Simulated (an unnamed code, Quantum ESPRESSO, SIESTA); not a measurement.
TiClO: programs and potentials compared

```xyz
6
Lattice="3.3800 0.0000 0.0000 0.0000 3.7900 0.0000 0.0000 0.0000 8.0300" Properties=species:S:1:pos:R:3 pbc="T T T"
Ti    1.6900    0.0000    7.0503
Ti    0.0000    1.8950    0.9797
Cl    0.0000    0.0000    5.4604
Cl    1.6900    1.8950    2.5696
O     0.0000    0.0000    0.5220
O     1.6900    1.8950    7.5080
```

Alike in all runs: task band structure; functional PBEsol; k mesh 8 × 7 × 4; occupations fermi-dirac, width 0.05 eV; no spin polarisation; no spin-orbit coupling. Pressure is positive in compression and, in plane waves, holds the error of the finite cutoff.

```
                                                                                      program and potentials  plane-wave cutoff (eV)         notes  pressure (GPa)  largest force (eV/Å)
                                                                           Quantum ESPRESSO, GBRV 1.5 PBEsol                     612             -           -1.78                 1.817
SIESTA, files PseudoDojo sr-pbesol-0.4.1-standard, DZP (energy shift 0.003 Ry; two zetas on semicore shells)                       -  atomic basis           -0.75                 1.788
                                                             unnamed, all-electron LAPW, scalar-relativistic                       -             -           -1.84                 1.839
```

Force on atom 2 (Ti), eV/Å:

```csv
program and potentials,x,y,z
"Quantum ESPRESSO, GBRV 1.5 PBEsol",0.000,0.000,-1.817
"SIESTA, files PseudoDojo sr-pbesol-0.4.1-standard, DZP (energy shift 0.003 Ry; two zetas on semicore shells)",0.000,0.000,-1.788
"unnamed code, all-electron LAPW, scalar-relativistic",0.000,0.000,-1.839
```

The pressure spans -1.84 (unnamed code, all-electron LAPW, scalar-relativistic) to -0.75 GPa (SIESTA, files PseudoDojo sr-pbesol-0.4.1-standard, DZP (energy shift 0.003 Ry; two zetas on semicore shells)), with all-electron results at -1.84. The atoms of the given cell lie far from their minimum at this level. Rows in atomic bases carry the error of their basis and grid, which can be large.

The functional is the same throughout but for its coding, so the spread measures potentials, basis and numerics; runs on potential files found faulty are left out.

Wall time of the runs with 6 atoms in the input: PBEsol band structure in the unnamed code, 50 s on 4 threads of Arm Neoverse V2. The hosts were shared with other jobs. The unnamed code was a development build. Quantum ESPRESSO was version 7.5.
